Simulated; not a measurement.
Set up this calculation, as the native input.

```
Task                : band structure
Functional          : r2SCAN
Potentials or basis : all-electron LAPW, scalar-relativistic
Cutoff              : 377 eV (chosen from the basis error)
Basis error allowed : 0.002 eV/atom
k mesh              : 8 × 7 × 4
Occupations         : fermi-dirac, width 0.05 eV
Spin                : no spin polarisation
```

Crystal: TiClO.

```
CELL_PARAMETERS angstrom
3.38000 0.00000 0.00000
0.00000 3.79000 0.00000
0.00000 0.00000 8.03000
ATOMIC_POSITIONS crystal
Ti 0.50000 0.00000 0.87800
Ti 0.00000 0.50000 0.12200
Cl 0.00000 0.00000 0.68000
Cl 0.50000 0.50000 0.32000
O 0.00000 0.00000 0.06500
O 0.50000 0.50000 0.93500
```

These files were run (other wordings do the same):

input.yaml

```yaml
crystal:
  lattice:
    - [3.38, 0.0, 0.0]
    - [0.0, 3.79, 0.0]
    - [0.0, 0.0, 8.03]
  atoms:
    - { symbol: Ti, position: [0.5, 0.0, 0.878] }
    - { symbol: Ti, position: [0.0, 0.5, 0.122] }
    - { symbol: Cl, position: [0.0, 0.0, 0.68] }
    - { symbol: Cl, position: [0.5, 0.5, 0.32] }
    - { symbol: O, position: [0.0, 0.0, 0.065] }
    - { symbol: O, position: [0.5, 0.5, 0.935] }
kpoints:
  mp_grid: { grid: [8, 7, 4] }
  band_path:
    path:
      - [0.0, 0.0, 0.0]
      - [0.5, 0.0, 0.0]
      - [0.5, 0.5, 0.0]
      - [0.0, 0.5, 0.0]
      - [0.0, 0.0, 0.0]
      - [0.0, 0.0, 0.5]
      - [0.5, 0.0, 0.5]
      - [0.5, 0.5, 0.5]
    npoints: 10
scf:
  occupations: { method: fermi_dirac, width: 0.05 }
hamiltonian:
  xc: r2scan
  pseudopotentials: { kind: all_electron, lapw: { basis_error: 0.002 } }
output:
  forces: true
  stress: true
  eigenvalues: true
```

Potentials or basis: all-electron LAPW, scalar-relativistic.

The run is started by

```console
$ dft run input.yaml --threads 4 --pin off --max-ram 12288MiB --backend cpu --events-out ev --progress --plain --runs-dir out
```

It gave:

```
Pressure                : 0.0 GPa
Largest force           : 1.700 eV/Å
Band gap along the path : none (metal or under the smearing width)
```

Caveat: the cell's inner coordinates are idealised or old, which leaves forces on the atoms; semilocal functionals often make such compounds metallic where correlation or magnetic order opens a gap, which also shifts bond lengths.

Run time: 47 s on 4 threads of Arm Neoverse V2, with other jobs on the host, peak memory 1.2 GiB.
